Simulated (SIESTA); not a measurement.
Tl3Pb2 in SIESTA: convergence with k mesh

Slab: Tl3Pb2, a slab with vacuum.

```
Tl Pb
1.0
     3.48635    0.00000    0.00000
    -1.74318    3.01927    0.00000
     0.00000    0.00000   26.62644
Tl Pb
3 2
Direct
  0.33333 0.66667 0.28167
  0.00000 0.00000 0.50000
  0.66667 0.33333 0.71833
  0.66667 0.33333 0.39084
  0.33333 0.66667 0.60916
```

- Program: SIESTA 5.4.2
- Task: single point
- Functional: PBE
- Potentials or basis: PseudoDojo 0.4 standard (PBE files)
- Basis: DZP (energy shift 0.003 Ry; two zetas on semicore shells)
- Grid cutoff: 500 Ry
- Energy shift: 0.003 Ry
- k mesh: 2 × 2 × 1
- Occupations: fermi-dirac, width 0.05 eV
- Spin: no spin polarisation

These are the settings of the first run; the series varies k mesh, with any setting tied to it.

Hardware: 1 thread of Arm Neoverse V2 (shared host).

| k mesh | energy less the tightest run, at zero smearing (meV/atom) | largest force (eV/Å) | SCF cycles | CPU time (s) | peak memory (GiB) |
| --- | --- | --- | --- | --- | --- |
| 2 × 2 × 1 | -752.41 | 0.133 | 13 | 160 | 0.63 |
| 4 × 4 × 1 | 25.39 | 0.063 | 14 | 170 | 0.63 |
| 5 × 5 × 1 | 20.34 | 0.171 | 11 | 140 | 0.63 |
| 6 × 6 × 1 | 6.37 | 0.100 | 13 | 160 | 0.63 |
| 8 × 8 × 1 | -2.13 | 0.066 | 13 | 160 | 0.63 |
| 9 × 9 × 1 | 10.35 | 0.078 | 13 | 160 | 0.63 |
| 11 × 11 × 1 | 0.00 | 0.064 | 11 | 150 | 0.63 |

Not settled before the last step: the energy (to 1 meV/atom), the largest force (to 0.005 eV/Å). Meshes of other sizes hit other points, so gaps and Fermi surfaces needn't settle smoothly. The tightest run that finished is the yardstick and may itself not be fully converged.

Caveat, for the tightest run too: the basis of atomic orbitals isn't converged, which shifts pressures, moduli and gaps. The run has no spin-orbit coupling, so splittings on Pb, Tl are missing.
